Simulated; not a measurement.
## Two states of GdZn

```
CELL_PARAMETERS angstrom
7.29541 0.00000 0.00000
0.00000 3.64770 0.00000
0.00000 0.00000 3.64770
ATOMIC_POSITIONS crystal
Gd 0.00000 0.00000 0.00000
Gd 0.50000 0.00000 0.00000
Zn 0.25000 0.50000 0.50000
Zn 0.75000 0.50000 0.50000
```

Level: PBE; 420 eV; 4×7×7 Γ-centred mesh; fermi-dirac occupations (width 0.1 eV); the program, fixed geometry.

State A: Gd1 up, Gd2 up (collinear spin). State B: Gd1 up, Gd2 down (collinear spin).

Compare the two self-consistent states.

State A is lower by 11.0 meV an atom at zero smearing; in free energy at this smearing B lies +8.6 meV an atom from A.

```json
{"state": "A", "free energy (meV/atom)": "0.0", "largest moment in a small sphere (μB)": "7.10", "net moment (μB/cell)": "14.77", "gap on mesh (eV)": "metal", "pressure (GPa)": "-1.6", "largest force (eV/Å)": "0.00"}
{"state": "B", "free energy (meV/atom)": "8.6", "largest moment in a small sphere (μB)": "7.06", "net moment (μB/cell)": "0.00", "gap on mesh (eV)": "metal", "pressure (GPa)": "-1.4", "largest force (eV/Å)": "0.00"}
```

Origin: a database entry at a rescaled volume. Caveats: f shells without a U or exact exchange are poorly placed.

Timing: of two timed runs behind this (inputs of 4 atoms), the shorter needed 62 s of wall time and the longer 64 s, on one thread (processor not recorded). The program was a development build.
